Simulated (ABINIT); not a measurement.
Crystal: TaRu.

```xyz
2
Lattice="3.0530 0.0000 0.0000 0.0000 3.0530 0.0000 0.0000 0.0000 3.3890" Properties=species:S:1:pos:R:3 pbc="T T T"
Ta    1.5265    1.5265    1.6945
Ru    0.0000    0.0000    0.0000
```

Base run:

* Program: ABINIT 10.8.3 (patched build)
* Functional: WC
* Potentials or basis: JTH PAW PBE v2.0
* Cutoff: 626 eV
* k mesh: 9 × 9 × 8
* Occupations: fermi-dirac, width 0.05 eV
* Spin: no spin polarisation

Its results: band gap on the k mesh none (metal or under the smearing width); pressure -3.5 GPa.

**Question.** After a change of settings the same cell gave: band gap on the k mesh none (metal or under the smearing width); pressure -10.1 GPa. Which change was it?
A. functional from WC to PBE
B. functional from WC to PBEsol
C. functional from WC to LDA
D. functional from WC to PW91

**Answer.** C.

LDA binds more tightly than WC, so the same cell stands under less pressure.

Caveats: the PAW data sets were made with another functional, which shifts forces and pressure a little.

Run times: 11 timed runs behind this (inputs of 2 atoms) took 56 s to 5.3 min of wall time each (median 69 s), on one thread of Intel Xeon Platinum 8488C (Sapphire Rapids). The hosts were shared with other jobs, which can slow a run.
